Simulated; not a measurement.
EuCd2P2:

```
CELL_PARAMETERS angstrom
4.33973 0.00000 0.00000
-2.16986 3.75832 0.00000
0.00000 0.00000 7.13262
ATOMIC_POSITIONS crystal
Eu 0.00000 0.00000 0.00000
Cd 0.33333 0.66667 0.63841
Cd 0.66667 0.33333 0.36159
P 0.33333 0.66667 0.24703
P 0.66667 0.33333 0.75297
```

The cell is a database's computed one.

```yaml
Program: an electronic-structure code
Task: relaxation of cell and atoms
Functional: revPBE
Potentials_or_basis: built-in PAW
Cutoff: "420 eV (not typed: the program's choice for these potentials)"
k_mesh: 7 × 7 × 4
Occupations: fermi-dirac, width 0.05 eV
Spin: collinear spin, ferromagnetic start
Starting_moments: "[7.0, 0.0, 0.0, 0.0, 0.0] μB"
```

At the start: volume 23.27 Å³/atom.

Question: How do energy, volume and symmetry change on relaxing?

Answer: It ends after 6 steps and the volume is 24.08 Å³/atom (+3.5 %); space group P-3m1 (No. 164, to 0.05 Å); moment 6.97 μB per cell.

The path:
```csv
step,energy change (eV),largest force (eV/Å),volume (Å³)
1,0.0000,0.1655,116.33
2,-0.0202,0.1130,121.75
3,-0.0274,0.0260,120.56
4,-0.0277,0.0084,120.36
5,-0.0278,0.0022,120.41
6,-0.0292,0.0024,120.41
```

Final structure:
```
Eu Cd P
1.0
     4.40094    0.00000    0.00000
    -2.20047    3.81133    0.00000
     0.00000    0.00000    7.17835
Eu Cd P
1 2 2
Cartesian
  0.0000 0.0000 0.0000
  0.0000 2.5409 4.5862
  2.2005 1.2704 2.5922
  0.0000 2.5409 1.7597
  2.2005 1.2704 5.4186
```

Caveat: the plane-wave basis is chosen anew once the cell has moved, so the energies of steps on either side of that aren't comparable; a cell with one magnetic atom can't hold antiferromagnetic order, which such compounds often take; without U or exact exchange the f levels are misplaced, which can shift volumes; the PAW data sets come from PBE, with cores solved anew for the run's functional, which leaves a small shift of forces and pressure.

Time and hardware: the revPBE cell relaxation behind this (5 atoms in its input) took 28 s of wall time on 2 threads of AMD EPYC 9R14 (Zen 4), with a peak memory of 0.64 GiB. Command: `dft run input.yaml --threads 2 --pin off --max-ram 5632MiB --backend cpu --events-out ev --progress --plain --runs-dir out`. The host was shared, and the program was a development build.
